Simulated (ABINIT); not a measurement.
Write the native input for ABINIT 10.8.3 (patched build) that does the following.

```yaml
Task: equation of state
Functional: PW91
Potentials_or_basis: JTH PAW PBE v2.0 sp
Cutoff: 544 eV
k_mesh: 8 × 8 × 8
Occupations: fermi-dirac, width 0.05 eV
Spin: no spin polarisation
Fine-grid_cutoff: 1088.46 eV
Exchange_and_correlation_inside_the_PAW_spheres: full angular mesh (pawxcdev 0, this build's default; the released program takes 1)
```

Crystal: AlAs.

```
CELL_PARAMETERS angstrom
0.00000 2.83040 2.83040
2.83040 0.00000 2.83040
2.83040 2.83040 0.00000
ATOMIC_POSITIONS crystal
As 0.75000 0.75000 0.75000
Al 0.00000 0.00000 0.00000
```

The input as run:

run.abi

```
ndtset 7
getwfk -1
scalecart1 3*0.9795861087
scalecart2 3*0.9864848297
scalecart3 3*0.9932883884
scalecart4 3*1.0000000000
scalecart5 3*1.0066227096
scalecart6 3*1.0131594038
scalecart7 3*1.0196128224

pp_dirpath "./"
pseudos "As.GGA_PBE-JTH_sp.xml, Al.GGA_PBE-JTH.xml"

acell 4.0027900669 4.0027900669 4.0027900669 Angstrom
rprim
     0.0000000000     0.7071067812     0.7071067812
     0.7071067812     0.0000000000     0.7071067812
     0.7071067812     0.7071067812     0.0000000000
ntypat 2
znucl 33 13
natom 2
typat 1 2
xred
     0.7500000000     0.7500000000     0.7500000000
     0.0000000000     0.0000000000     0.0000000000

ecut 20.0
pawecutdg 40.0

kptopt 1
ngkpt 8 8 8
nshiftk 1
shiftk 0.0 0.0 0.0

ixc -109134

nband 8
occopt 3
tsmear 0.05 eV

nstep 100
tolvrs 1.0e-9

iomode 3
prtwf 1
prtden 0
prteig 0
prtebands 0
enunit 1
```

Potentials or basis: JTH PAW PBE v2.0 sp.

Launch:

```sh
$ abinit run.abi > log 2>&1
```

It gave:

```json
{
  "Equilibrium volume": "23.47 Å³/atom",
  "Bulk modulus": "68 GPa",
  "Pressure derivative of the bulk modulus": "4.2"
}
```

Caveat: pressures at fixed basis lie under the slope of the energies; the PAW data sets were made with another functional, which shifts forces and pressure a little; this set keeps more shells in the core, which shifts pressures and gaps.

It took 71 s on 1 thread of Arm Neoverse V1 (shared host), peak memory 0.13 GiB.
